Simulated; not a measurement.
The system is ZrPRu.

```
CELL_PARAMETERS angstrom
6.45438 0.00000 0.00000
-3.22719 5.58966 0.00000
0.00000 0.00000 3.80105
ATOMIC_POSITIONS crystal
Ru 0.00000 0.24439 0.50000
Ru 0.24439 0.00000 0.50000
Ru 0.75561 0.75561 0.50000
Zr 0.00000 0.58407 0.00000
Zr 0.58407 0.00000 0.00000
Zr 0.41593 0.41593 0.00000
P 0.00000 0.00000 0.00000
P 0.33333 0.66667 0.50000
P 0.66667 0.33333 0.50000
```

The cell is a database's computed one.

| Item | Value |
| --- | --- |
| Program | unnamed code |
| Task | relaxation of cell and atoms |
| Functional | PBEsol |
| Potentials or basis | built-in PAW |
| Cutoff | 420 eV (not typed: the program's choice for these potentials) |
| k mesh | 5 × 5 × 7 |
| Occupations | fermi-dirac, width 0.05 eV |
| Spin | no spin polarisation |
| Hubbard terms | Ru d U = 8 eV, Zr d U = 8 eV |

At the start: volume 15.24 Å³/atom.

Where does the relaxation end?

It ends after 8 steps and the volume is 15.75 Å³/atom (+3.4 %); space group P-62m (No. 189, to 0.05 Å).

The path:
```csv
step,energy change (eV),largest force (eV/Å),volume (Å³)
1,0.0000,1.2668,137.13
2,-0.1706,0.2752,143.53
3,-0.2048,0.0796,142.21
4,-0.2071,0.0366,141.68
5,-0.2074,0.0039,141.75
6,-0.2074,0.0047,141.79
7,-0.2074,0.0001,141.77
8,-0.2089,0.0003,141.77
```

Final structure:
```
CELL_PARAMETERS angstrom
6.49642 0.00000 0.00000
-3.24821 5.62607 0.00000
0.00000 0.00000 3.87893
ATOMIC_POSITIONS crystal
Ru 0.00000 0.25468 0.50000
Ru 0.25468 0.00000 0.50000
Ru 0.74532 0.74532 0.50000
Zr 0.00000 0.58231 0.00000
Zr 0.58231 0.00000 0.00000
Zr 0.41769 0.41769 0.00000
P 0.00000 0.00000 0.00000
P 0.33333 0.66667 0.50000
P 0.66667 0.33333 0.50000
```

Caveat: the plane-wave basis is chosen anew once the cell has moved, so the energies of steps on either side of that aren't comparable; U without spin polarisation on a metal has little footing; the PAW data sets come from PBE, with cores solved anew for the run's functional, which leaves a small shift of forces and pressure; the U is typed as a test and isn't derived for this compound.

Cost: the PBEsol+U cell relaxation behind this (9 atoms in its input) took 49 s (wall time) on 4 threads of Arm Neoverse V2, with a peak memory of 0.67 GiB. Launch command: `dft run input.yaml --threads 4 --pin off --max-ram 11264MiB --backend cpu --events-out ev --progress --plain --runs-dir out`. The host was shared, so the time is rough. The program was a development build.
